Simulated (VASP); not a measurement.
WN2: single point with PBE

The system is WN2.

```xyz
3
Lattice="2.9164 0.0000 0.0000 -1.4582 2.5257 0.0000 0.0000 0.0000 3.9011" Properties=species:S:1:pos:R:3 pbc="T T T"
W     1.4582    0.8419    1.9506
N     0.0000    0.0000    0.7090
N     0.0000    0.0000    3.1921
```

The cell comes from a database or a generator and needn't be the stable form of this composition.

| Quantity | Value |
| --- | --- |
| Program | VASP 6.6.1 |
| Task | single point |
| Functional | PBE |
| Potentials or basis | VASP PAW PBE potentials, release 64 (W_sv_GW, N_GW) |
| Cutoff | 450 eV |
| k mesh | 5 × 5 × 4 |
| Occupations | gaussian, width 0.02 eV |
| Spin | no spin polarisation |

- Largest force: 0.042 eV/Å
- Band gap on the k mesh: 1.87 eV, indirect (least direct gap 2.23 eV)

Forces in eV/Å, atoms in the order of the input:
```
W    0.000  0.000  0.000
N    0.000  0.000 -0.042
N    0.000  0.000  0.042
```

Levels at points of the mesh, in eV from the valence-band top:
```tsv
k point	band 10	band 11	band 12	band 13	band 14	band 15
(0.00, 0.00, 0.00)	-1.59	-1.59	-0.62	1.87	1.87	4.04
(0.00, 0.00, 0.50)	-3.86	-3.86	-2.76	3.03	3.03	5.12
```

Wall time 9.6 s on 1 thread of AMD EPYC 7R13 Processor (Zen 3), with other jobs on the host, peak memory 0.11 GiB.

Caveat: the k mesh is coarse (spacing up to 0.50 Å⁻¹), so the values aren't converged; spin-orbit coupling is left out, which moves the levels of the heavy elements; an odd mesh through Γ misses points on the zone boundary, where band edges often lie.
